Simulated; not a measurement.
SnS2 (Berndtite-2T), 3 atoms in the cell. It takes space group P-3m1 (No. 164, trigonal). The conventional cell has a = 3.639 Å, b = 3.639 Å, c = 5.868 Å, α = 90.00°, β = 90.00°, γ = 120.00°. Around Sn (site symmetry -3m) lie 6 S at 2.56 Å. S (site symmetry 3m) is surrounded by 3 Sn at 2.56 Å. 

```yaml
Program: an electronic-structure code
Task: relaxation of cell and atoms
Functional: PBEsol
Dispersion: D4
Potentials_or_basis: built-in PAW
Cutoff: "420 eV (not typed: the program's choice for these potentials)"
k_mesh: 8 × 8 × 5
Occupations: fermi-dirac, width 0.05 eV
Spin: no spin polarisation
```

Potentials or basis: built-in PAW.

Command:

```console
$ dft run input.yaml --threads 2 --pin off --max-ram 5632MiB --backend cpu --events-out ev --progress --plain --runs-dir out
```

Hardware: 2 threads of Intel(R) Xeon(R) Processor @ 2.50GHz (Skylake/Cascade Lake), with other jobs on the host.

Task: Estimate the wall time of this run.

Result: Wall time 18 s on 2 threads of Intel(R) Xeon(R) Processor @ 2.50GHz (Skylake/Cascade Lake), on a shared host, peak memory 0.41 GiB. Counts: scf iterations 39, plane waves 1243, k points 40, bands 17, ion steps 7.
